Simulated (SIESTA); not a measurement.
The system is TePd.

```
CELL_PARAMETERS angstrom
4.15210 0.00000 0.00000
-2.07605 3.59582 0.00000
0.00000 0.00000 5.67190
ATOMIC_POSITIONS crystal
Te 0.66667 0.33333 0.75000
Te 0.33333 0.66667 0.25000
Pd 0.00000 0.00000 0.50000
Pd 0.00000 0.00000 0.00000
```

Base run:

* Program: SIESTA 5.4.2
* Functional: PBEsol
* Potentials or basis: PseudoDojo 0.4 standard (PBEsol files)
* Basis: TZDP (energy shift 0.003 Ry; two zetas on semicore shells)
* Grid cutoff: 800 Ry
* Energy shift: 0.003 Ry
* k mesh: 7 × 7 × 5
* Occupations: fermi-dirac, width 0.05 eV
* Spin: no spin polarisation

Its results: band gap on the k mesh none (metal or under the smearing width); pressure 1.6 GPa.

Q: The run is repeated on the same cell with these changes: basis from TZDP (energy shift 0.003 Ry; two zetas on semicore shells) to DZ (energy shift 0.003 Ry; two zetas on semicore shells). What comes out?

A: Band gap on the k mesh none (metal or under the smearing width); pressure -0.8 GPa.

Caveats: spin-orbit coupling is left out, which moves the levels of the heavy elements; the basis of atomic orbitals isn't converged, which shifts pressures, moduli and gaps; the basis has no polarisation orbitals (some runs).

Run times: of two timed runs behind this (PBEsol band structure; inputs of 4 atoms), the shorter took 35 s of wall time and the longer 2.7 min, on one thread of Arm Neoverse V2. Launch command of the longer: `siesta < TePd.fdf > TePd.out 2>&1`. The hosts were shared with other jobs, which can slow a run.
